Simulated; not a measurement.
Relaxing Zr3Ti

Method: DFT r2SCAN, scalar-relativistic, plane waves, PAW. (500 eV cutoff, 14×10×8 k-mesh, Gaussian smearing of 0.10 eV, no spin polarisation)

What was changed: 3 of 4 Ti sites taken by Zr, cell and atoms relaxed.

Command:

```bash
dft run input.yaml --threads 1 --pin off --max-ram 2560MiB --backend cpu --events-out ev --progress --plain --runs-dir out
```

Input:

```yaml
crystal:
  lattice:
    - [-3.166744346, 0.0, 0.0]
    - [0.0, 0.0, -5.0269607828]
    - [0.0, -5.4849621018, 0.0]
  atoms:
    - { symbol: Zr, position: [0.5, 0.75, 0.1666666667] }
    - { symbol: Zr, position: [0.0, 0.75, 0.6666666667] }
    - { symbol: Ti, position: [0.0, 0.25, 0.3333333333] }
    - { symbol: Zr, position: [0.5, 0.25, 0.8333333333] }
basis:
  ecutwfc: 500
kpoints:
  mp_grid: { grid: [14, 10, 8] }
hamiltonian:
  xc: r2scan
scf:
  occupations: { method: gaussian, width: 0.1 }
output:
  forces: true
  stress: true
  eigenvalues: true
relax:
  adjacent_minimum: "off"
  f_tol: 0.015
  max_steps: 60
  cell: { stress_tol: 0.15 }
```

F is the free energy. Steps run on the plane waves of an earlier cell, but the last one, and at times one on the way, on a freshly chosen basis, so a repeated geometry can differ a little in energy.

At step 2 the energy rises: a step can overshoot before the optimiser corrects it.

Steps:

```tsv
step	F − F(1) (eV)	largest force component (eV/Å)	V (Å³/atom)	P (GPa)
1	0.0000	0.475	21.829	0.76
2	0.0306	0.713	22.228	-0.87
3	-0.0191	0.036	22.020	-0.16
4	-0.0194	0.026	21.974	0.05
5	-0.0194	0.002	21.984	0.00
6	-0.0198	0.002	21.984	0.00
```

Relaxed structure:

```xyz
4
Lattice="-3.1866 0.0000 0.0000 0.0000 0.0000 -5.0250 0.0000 -5.4917 0.0000" Properties=species:S:1:pos:R:3 pbc="T T T"
Zr   -1.5933   -0.9600   -3.7688
Zr    0.0000   -3.6329   -3.7688
Ti    0.0000   -1.8336   -1.2563
Zr   -1.5933   -4.5568   -1.2563
```

It takes space group Pmm2 (No. 25, orthorhombic). The conventional cell has a = 3.187 Å, b = 5.025 Å, c = 5.492 Å, α = 90.00°, β = 90.00°, γ = 90.00°. Zr (site symmetry mm2) has 4 Ti at 3.10 Å and 8 Zr at 3.11 to 3.24 Å as nearest neighbours. Zr (site symmetry mm2) has 2 Ti at 3.09 Å and 10 Zr at 3.11 to 3.24 Å as nearest neighbours. Ti (site symmetry mm2) is surrounded by 10 Zr at 3.09 to 3.19 Å and 2 Ti at 3.19 Å. Zr (site symmetry mm2) is surrounded by 8 Zr at 3.12 to 3.19 Å and 4 Ti at 3.16 to 3.19 Å.

The run converged. The run took 15 min on 1 thread of Arm Neoverse V1, on a shared host, peak memory 0.95 GiB.